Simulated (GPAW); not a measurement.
SnO2 (Cassiterite): relaxation of cell and atoms with OLYP

The system is SnO2 (Cassiterite).

```xyz
6
Lattice="4.7380 0.0000 0.0000 0.0000 4.7380 0.0000 0.0000 0.0000 3.1865" Properties=species:S:1:pos:R:3 pbc="T T T"
Sn    2.3690    2.3690    1.5933
Sn    0.0000    0.0000    0.0000
O     3.8240    0.9140    1.5933
O     3.2830    3.2830    0.0000
O     0.9140    3.8240    1.5933
O     1.4550    1.4550    0.0000
```

- Program: GPAW 26.7.0
- Task: relaxation of cell and atoms
- Functional: OLYP
- Potentials or basis: PAW data sets generated in the run's folder for this functional
- Cutoff: 800 eV
- Basis: pw
- k mesh: 4 × 4 × 5
- Occupations: fermi-dirac, width 0.05 eV
- Spin: no spin polarisation
- Eigensolver: davidson
- Maxiter: 150
- Optimizer: BFGS
- Fmax: 0.02 eV/Å
- Max steps: 100
- Convergence: density=1e-06 energy=1e-06 eigenstates=1e-10

| Property | Result |
| --- | --- |
| Relaxed volume | 12.59 Å³/atom |
| Relaxed cell | a = 4.847 Å, b = 4.847 Å, c = 3.216 Å, α = 90.00°, β = 90.00°, γ = 90.00° |
| Space group after relaxing (to 0.05 Å) | P4_2/mnm (No. 136) |
| Energy gained by relaxing | 21.4 meV/atom |
| Ionic steps | 12 |
| Pressure after relaxing | 0.0 GPa |
| Band gap on the k mesh | 0.93 eV, direct |

Forces on the atoms (eV/Å):
```
Sn   0.000  0.000  0.000
Sn   0.000  0.000  0.000
O   -0.002  0.002  0.000
O    0.002  0.002  0.000
O    0.002 -0.002  0.000
O   -0.002 -0.002  0.000
```

The path:
```tsv
step	energy change (eV)	largest force (eV/Å)	pressure (GPa)	volume (Å³)
1	0.0000	0.2027	10.53	71.53
2	-0.0268	0.1108	9.16	71.93
3	-0.1089	0.2554	1.82	74.44
4	-0.1154	0.2272	0.72	74.91
5	-0.1225	0.0964	-0.33	75.45
6	-0.1241	0.0089	-0.30	75.51
7	-0.1246	0.0306	-0.10	75.46
8	-0.1251	0.0545	0.11	75.41
9	-0.1261	0.0715	0.36	75.37
10	-0.1278	0.0565	0.39	75.41
11	-0.1283	0.0204	0.18	75.51
12	-0.1285	0.0025	0.03	75.56
```

Final structure:
```
CELL_PARAMETERS angstrom
4.84719 0.00000 0.00000
0.00000 4.84719 0.00000
0.00000 0.00000 3.21602
ATOMIC_POSITIONS crystal
Sn 0.50000 0.50000 0.50000
Sn 0.00000 0.00000 0.00000
O 0.80706 0.19294 0.50000
O 0.69294 0.69294 0.00000
O 0.19294 0.80706 0.50000
O 0.30706 0.30706 0.00000
```

Levels at points of the mesh, in eV from the valence-band top:
| k point | band 24 | band 25 | band 26 | band 27 | band 28 | band 29 |
| --- | --- | --- | --- | --- | --- | --- |
| (0.00, 0.00, 0.00) | -0.73 | -0.73 | 0.00 | 0.93 | 6.00 | 6.50 |
| (0.50, 0.00, 0.00) | -1.17 | -0.60 | -0.60 | 4.06 | 4.06 | 7.27 |
| (0.50, 0.50, 0.00) | -1.28 | -0.85 | -0.85 | 4.46 | 4.46 | 7.56 |

It took 5 min on 1 thread of Intel(R) Xeon(R) 6975P-C (Granite Rapids), on a shared host, peak memory 0.4 GiB.

Caveat: the k mesh is coarse; the real-space grid changes only in steps as the cell moves; spin-orbit coupling is left out, which moves the levels of the heavy elements. Zero-point motion and thermal expansion aren't in these numbers.
